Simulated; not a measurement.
**As2O3 (Arsenolite): a single-point run**

The task is a single point on As2O3 (Arsenolite) that gives the gradients at the nuclei.

Program: an electronic-structure code. Level of theory: DFT, PBE, plane-wave PAW, default files, scalar-relativistic. These are calculated values, not measurements.

1 further run of the same task is left out (it didn't finish).

### Step 1. The system as given

It takes space group Fd-3m (No. 227, cubic). The conventional cell has a = 11.073 Å, b = 11.073 Å, c = 11.073 Å, α = 90.00°, β = 90.00°, γ = 90.00°. As (site symmetry 3m) is surrounded by 3 O at 1.79 Å. O (site symmetry 2mm) has 2 As at 1.79 Å as nearest neighbours.

As a file:

```cif
data_structure
_symmetry_space_group_name_H-M 'P 1'
_symmetry_Int_Tables_number 1
_cell_length_a 7.8301
_cell_length_b 7.8301
_cell_length_c 7.8301
_cell_angle_alpha 60.000
_cell_angle_beta 60.000
_cell_angle_gamma 60.000
_cell_volume 339.46
loop_
_atom_site_label
_atom_site_type_symbol
_atom_site_fract_x
_atom_site_fract_y
_atom_site_fract_z
_atom_site_occupancy
As1 As 0.39721 0.39721 0.39721 1
As2 As 0.44163 0.85279 0.85279 1
As3 As 0.39721 0.39721 0.80837 1
As4 As 0.85279 0.44163 0.85279 1
As5 As 0.80837 0.39721 0.39721 1
As6 As 0.85279 0.85279 0.85279 1
As7 As 0.39721 0.80837 0.39721 1
As8 As 0.85279 0.85279 0.44163 1
O1 O 0.92260 0.57740 0.57740 1
O2 O 0.32740 0.67260 0.32740 1
O3 O 0.57740 0.92260 0.92260 1
O4 O 0.67260 0.32740 0.67260 1
O5 O 0.57740 0.92260 0.57740 1
O6 O 0.32740 0.32740 0.67260 1
O7 O 0.92260 0.57740 0.92260 1
O8 O 0.67260 0.67260 0.32740 1
O9 O 0.32740 0.67260 0.67260 1
O10 O 0.57740 0.57740 0.92260 1
O11 O 0.67260 0.32740 0.32740 1
O12 O 0.92260 0.92260 0.57740 1
```

### Step 2. Input and run

The input, input.yaml:

```yaml
crystal:
  lattice:
    - [0.0, 5.536715, 5.536715]
    - [5.536715, 0.0, 5.536715]
    - [5.536715, 5.536715, 0.0]
  atoms:
    - { symbol: As, position: [0.39721, 0.39721, 0.39721] }
    - { symbol: As, position: [0.44163, 0.85279, 0.85279] }
    - { symbol: As, position: [0.39721, 0.39721, 0.80837] }
    - { symbol: As, position: [0.85279, 0.44163, 0.85279] }
    - { symbol: As, position: [0.80837, 0.39721, 0.39721] }
    - { symbol: As, position: [0.85279, 0.85279, 0.85279] }
    - { symbol: As, position: [0.39721, 0.80837, 0.39721] }
    - { symbol: As, position: [0.85279, 0.85279, 0.44163] }
    - { symbol: O, position: [0.9226, 0.5774, 0.5774] }
    - { symbol: O, position: [0.3274, 0.6726, 0.3274] }
    - { symbol: O, position: [0.5774, 0.9226, 0.9226] }
    - { symbol: O, position: [0.6726, 0.3274, 0.6726] }
    - { symbol: O, position: [0.5774, 0.9226, 0.5774] }
    - { symbol: O, position: [0.3274, 0.3274, 0.6726] }
    - { symbol: O, position: [0.9226, 0.5774, 0.9226] }
    - { symbol: O, position: [0.6726, 0.6726, 0.3274] }
    - { symbol: O, position: [0.3274, 0.6726, 0.6726] }
    - { symbol: O, position: [0.5774, 0.5774, 0.9226] }
    - { symbol: O, position: [0.6726, 0.3274, 0.3274] }
    - { symbol: O, position: [0.9226, 0.9226, 0.5774] }
kpoints:
  mp_grid: { grid: [3, 3, 3] }
scf:
  occupations: { method: fermi_dirac, width: 0.02 }
  max_iter: 100
hamiltonian:
  xc: pbe
  pseudopotentials: { kind: paw }
output:
  forces: true
  stress: true
  populations: true
  efg:
    quadrupole_moments_barn: { As: 0.311, O: -0.02558 }
    contact_densities: true
basis:
  ecutrho_ratio: 2
```

The run is started by

```console
$ dft run input.yaml --threads 1 --pin off --max-ram 2560MiB --backend cpu --events-out ev --progress --plain --runs-dir out
```

Q: Will this input give a usable result? If not, why, and what should change?

The run converged and reported no error, with warnings (cutoff below recommended). Its log warns: «basis.ecutrho_ratio = 2 (ecutrho = 840 eV) is below the records' recommended 1680 eV»

The suspect setting: basis.ecutrho_ratio is 2. The grid or cutoff for the density and potential is too coarse for the wavefunction basis: a density holds Fourier components up to twice the waves' wavevector.

To check: delete basis.ecutrho_ratio (the default then holds).

Timing: of two timed runs behind this (inputs of 20 atoms), the shorter needed 15 s of wall time and the longer 16 s, on one thread of Intel Xeon Platinum 8375C (Ice Lake). The hosts were shared with other jobs. The program was a development build.
